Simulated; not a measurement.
**MgRh: further runs on the relaxed cell**

The task here is to estimate one member of a computed series from the others.

Program: an electronic-structure code. Level of theory: DFT PBEsol, scalar-relativistic, plane waves, PAW. These are calculated values, not measurements.

1 further run of the same task is left out (set aside as unsound or not needed).

**The structure to begin with**

It takes space group Pm-3m (No. 221, cubic). The conventional cell has a = 3.083 Å, b = 3.083 Å, c = 3.083 Å, α = 90.00°, β = 90.00°, γ = 90.00°. Mg (site symmetry m-3m) is surrounded by 8 Rh at 2.67 Å. Rh (site symmetry m-3m) is surrounded by 8 Mg at 2.67 Å.

As a file:

```cif
data_structure
_symmetry_space_group_name_H-M 'Pm-3m'
_symmetry_Int_Tables_number 221
_cell_length_a 3.0827
_cell_length_b 3.0827
_cell_length_c 3.0827
_cell_angle_alpha 90.000
_cell_angle_beta 90.000
_cell_angle_gamma 90.000
_cell_volume 29.29
loop_
_atom_site_label
_atom_site_type_symbol
_atom_site_symmetry_multiplicity
_atom_site_Wyckoff_symbol
_atom_site_fract_x
_atom_site_fract_y
_atom_site_fract_z
_atom_site_occupancy
Mg1 Mg 1 a 0.00000 0.00000 0.00000 1
Rh1 Rh 1 b 0.50000 0.50000 0.50000 1
```

This cell was relaxed beforehand with the same method: volume 14.65 Å³/atom, gap on the mesh none (metal).

Set-up of the first run:

input.yaml reads:

```yaml
crystal:
  lattice:
    - [3.0826534276, 0.0, 0.0]
    - [0.0, 3.0826534276, 0.0]
    - [0.0, 0.0, 3.0826534276]
  atoms:
    - { symbol: Mg, position: [0.0, 0.0, 0.0] }
    - { symbol: Rh, position: [0.5, 0.5, 0.5] }
basis:
  ecutwfc: 420
kpoints:
  mp_grid: { grid: [14, 14, 14] }
  band_path:
    path:
      - [[0.0, 0.0, 0.0], [0.0, 0.5, 0.0], [0.5, 0.5, 0.0], [0.0, 0.0, 0.0], [0.5, 0.5, 0.5], [0.0, 0.5, 0.0]]
      - [[0.5, 0.5, 0.5], [0.5, 0.5, 0.0]]
    npoints: 14
hamiltonian:
  xc: pbesol
scf:
  occupations: { method: gaussian, width: 0.1 }
  n_extra_bands: 6
output:
  forces: true
  stress: true
  eigenvalues: true
  populations: true
  dos: { projected: true, de: 0.02, nscf_kmesh: { grid: [21, 21, 21] } }
  bader: true
  write_density: true
  write_potential: true
  elf: true
  volumetric_format: npy
```

Run with:

```bash
> dft run input.yaml --threads 1 --pin off --max-ram 2560MiB --backend cpu --events-out ev --progress --plain --runs-dir out
```

Steps of the session up to this table: Bands, states and charges; Back to the database's cell; Volume × 0.97; Point at V/V0 = 1.03; Volume × 0.94; Volume × 1.06; Volume × 0.91; Volume × 1.10; Volume × 0.88.

One of the session's tables, all rows but one given; the rest of the session is left out.

It belongs to the step «Equation of state». 

```
volume (Å³/atom)  energy above the lowest point (meV/atom)  pressure (GPa)
          12.889                                     105.6           21.69
          13.329                                      55.8           14.84
          13.768                                         ?               ?
          14.207                                       5.5            4.15
          14.647                                       0.0           -0.01
          15.086                                       5.0           -3.53
          15.526                                      19.0           -6.52
          16.112                                      49.1           -9.81
```

Q: Estimate the row for volume (Å³/atom) = 13.768 from the others.

Worked estimate for «energy above the lowest point (meV/atom)». A straight line through the neighbours (13.329, 55.8) and (14.207, 5.5) gives 55.8 + (5.5 − 55.8) × (13.768 − 13.329) / (14.207 − 13.329) = 30.6; a parabola fitted to 4 rows on both sides gives 23.3.

**Answer.** energy above the lowest point (meV/atom): 23.3; pressure (GPa): 9.05. In «energy above the lowest point (meV/atom)» the line misses by +7.3 and the parabola by 0.0.

Wall time of the runs with 2 atoms in the input, where recorded: PBEsol single point (9 runs), 3.2 to 17 s each; PBEsol cell relaxation, 16 s. They ran on one thread of Arm Neoverse V1. The times give a sense of scale, and aren't a controlled comparison. The hosts were shared, so the times are rough. The program was a development build.
